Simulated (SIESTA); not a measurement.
**GaAs under changes of volume**

One of the cells (19.890 Å³/atom); the others are scaled copies at fixed shape and fractional positions:

```xyz
2
Lattice="2.6751 0.0000 0.0000 0.0000 5.2695 0.0000 0.0000 0.0000 2.8221" Properties=species:S:1:pos:R:3 pbc="T T T"
As    0.0000    0.0000    0.0017
Ga    0.0000    2.6347    1.8326
```

Measurements of this composition are mostly on another form, of space group No. 216.

* Program: SIESTA 5.4.2
* Functional: PBEsol
* Potentials or basis: PseudoDojo 0.4 standard (PBEsol files)
* Basis: DZP (energy shift 0.003 Ry; two zetas on semicore shells)
* Grid cutoff: 800 Ry
* Energy shift: 0.003 Ry
* k mesh: 10 × 5 × 9
* Occupations: fermi-dirac, width 0.05 eV
* Spin: no spin polarisation

```csv
volume (Å³/atom),energy over the lowest point (meV/atom),pressure (GPa),largest force (eV/Å)
18.697,?,?,?
19.095,0.00,0.1,0.045
19.493,1.41,-1.3,0.053
19.890,6.18,-2.5,0.060
20.288,13.93,-3.7,0.066
20.686,24.18,-4.6,0.072
21.084,36.68,-5.5,0.078
```

**Question.** What does the run at 18.697 Å³/atom give?

**Answer.** Energy over the lowest point 2.24 meV/atom; pressure 1.7 GPa; largest force 0.038 eV/Å.

Worked out: A Birch-Murnaghan fit of order 3 (a polynomial in V^(-2/3)) to the other rows has its minimum at 19.14 Å³/atom with B0 = V·E''(V) = 74 GPa and B' = 5.7 at fixed shape and positions, which overstates the stiffness. It gives 2.48 meV/atom at 18.697 Å³/atom, against the run's 2.24, and -dE/dV = 1.9 GPa, against 1.7.

Energies are extrapolated to zero smearing.

Caveats: the basis of atomic orbitals isn't converged, which shifts pressures, moduli and gaps.

Cost: 7 timed runs behind this (PBEsol single point; inputs of 2 atoms) took 75 to 97 s of wall time each (median 91 s), on one thread of Arm Neoverse V2. Launch command of the longest: `siesta < GaAs.fdf > GaAs.out 2>&1`. The hosts were shared with other jobs.
